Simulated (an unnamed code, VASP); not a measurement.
# C3N4 in VASP and in the unnamed code

```
CELL_PARAMETERS angstrom
3.45676 0.00000 0.00000
0.00000 3.45676 0.00000
0.00000 0.00000 3.45676
ATOMIC_POSITIONS crystal
N 0.75431 0.24569 0.24569
N 0.24569 0.75431 0.24569
N 0.75431 0.75431 0.75431
N 0.24569 0.24569 0.75431
C 0.00000 0.50000 0.00000
C 0.50000 0.00000 0.00000
C 0.00000 0.00000 0.50000
```

The cell comes from a database or a generator and needn't be the stable form of this composition.

Alike in both runs: task single point; functional PBE; k mesh 8 × 8 × 8; occupations gaussian, width 0.02 eV; no spin polarisation.

|  | VASP | unnamed code |
| --- | --- | --- |
| version | VASP 6.6.1 | unnamed code |
| potentials or method | VASP PAW PBE potentials, release 64 (N, C) | unnamed-code PAW |
| plane-wave cutoff (eV) | 520 | 420 |
| valence electrons in the cell | 32 | 32 |

The unnamed code gave:

- gap on the k mesh at the Fermi level (eV): 2.51
- least direct gap on the mesh (eV): 2.51
- pressure (GPa): -0.9
- rms of the force components (eV/Å): 0.003

Q: What did VASP give for the same quantities?

A: gap on the k mesh at the Fermi level (eV): 2.50; least direct gap on the mesh (eV): 2.50; pressure (GPa): -0.2; rms of the force components (eV/Å): 0.001.

Atom by atom the forces differ by 0.003 eV/Å (rms over components).

Caveats: the pressure holds a Pulay correction of +1.3 GPa for the finite cutoff (unnamed code). A k mesh can miss the band edges. As with any semilocal functional, this PBE gap is likely too small.

How long it took:

|  | VASP | unnamed code |
| --- | --- | --- |
| wall time | not given | 1.8 s |
| run on | 1 core | 4 threads |
| processor | Intel Xeon 6975P-C (Granite Rapids) | Intel Xeon at 2.5 GHz (Skylake/Cascade Lake) |
| launch command | `python run.py` | `dft run input.yaml --threads 4 --pin off --max-ram 11264MiB --backend cpu --events-out ev --progress --plain --runs-dir out` |

Each run was timed once on a host shared with other jobs, which can slow it. A run may also have computed things that aren't shown. The unnamed code was a development build.
